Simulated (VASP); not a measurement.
Set up this calculation in VASP 6.6.1, as the native input.

```yaml
Task: relaxation of cell and atoms
Functional: PBE
Potentials_or_basis: VASP PAW PBE potentials, release 64 (Ti_sv, S)
Cutoff: 520 eV
k_mesh: 9 × 9 × 5
Occupations: gaussian, width 0.1 eV
Spin: no spin polarisation
Further_INCAR_settings: ALGO = Normal; EDIFF = 1e-07; IBRION = 2; POTIM = 0.3; EDIFFG = -0.005; NSW = 60; ISIF = 3
```

The structure of TiS2 lies in POSCAR:

```
TiS2                                    
1.0
    3.4079506168     -0.0000000000     -0.0000000000
   -1.7039753084      2.9513718113      0.0000000000
   -0.0000000000      0.0000000000      6.2869601779
  Ti              S             
     1     2
Direct
     0.0000000000000000    0.0000000000000000    0.0000000000000000
     0.3333333300000021    0.6666666699999979    0.2264286147993813
     0.6666666699999979    0.3333333300000021    0.7735713852006185
```

These files were run (other wordings do the same):

INCAR

```
SYSTEM = TiS2
ALGO     = Normal         ! electronic algorithm
EDIFF    = 1E-7           ! SCF threshold, eV
EDIFFG   = -0.005         ! ionic threshold
ENCUT    = 520            ! plane-wave cutoff, eV
GGA      = PE             ! functional
IBRION   = 2              ! ionic algorithm
ISIF     = 3              ! what is computed and relaxed
ISMEAR   = 0              ! smearing method
LASPH    = .True.         ! aspherical terms in the spheres
LCHARG   = .False.        ! write CHGCAR
LREAL    = .False.        ! projectors in reciprocal space
LWAVE    = .False.        ! write WAVECAR
NELM     = 120            ! most SCF steps
NSW      = 60             ! ionic steps
POTIM    = 0.3            ! step
PREC     = Accurate       ! precision mode
SIGMA    = 0.1            ! smearing width, eV
```

KPOINTS

```
k-points
0
Gamma
  9 9 5
  0 0 0
```

Potentials or basis: VASP PAW PBE potentials, release 64 (Ti_sv, S).

Command:

```console
$ cat potpaw_PBE.64/Ti_sv/POTCAR potpaw_PBE.64/S/POTCAR > POTCAR
$ mpirun -np 1 vasp_std > vasp.out
```

It gave:

```
Relaxed volume                         : 21.56 Å³/atom
Relaxed cell                           : a = 3.409 Å, b = 3.409 Å, c = 6.425 Å, α = 90.00°, β = 90.00°, γ = 120.00°
Space group after relaxing (to 0.05 Å) : P-3m1 (No. 164)
Energy gained by relaxing              : 0.3 meV/atom
Ionic steps                            : 25
Pressure after relaxing                : 0.0 GPa
Largest force after relaxing           : 0.004 eV/Å
Band gap on the k mesh                 : none (metal or under the smearing width)
```

Caveat: this functional lacks dispersion, which binds the layers, so the pressure and a relaxed spacing across them are unreliable.

Run time: 4.8 min on 1 thread of Intel(R) Xeon(R) 6975P-C (Granite Rapids), on a shared host, peak memory 0.22 GiB.
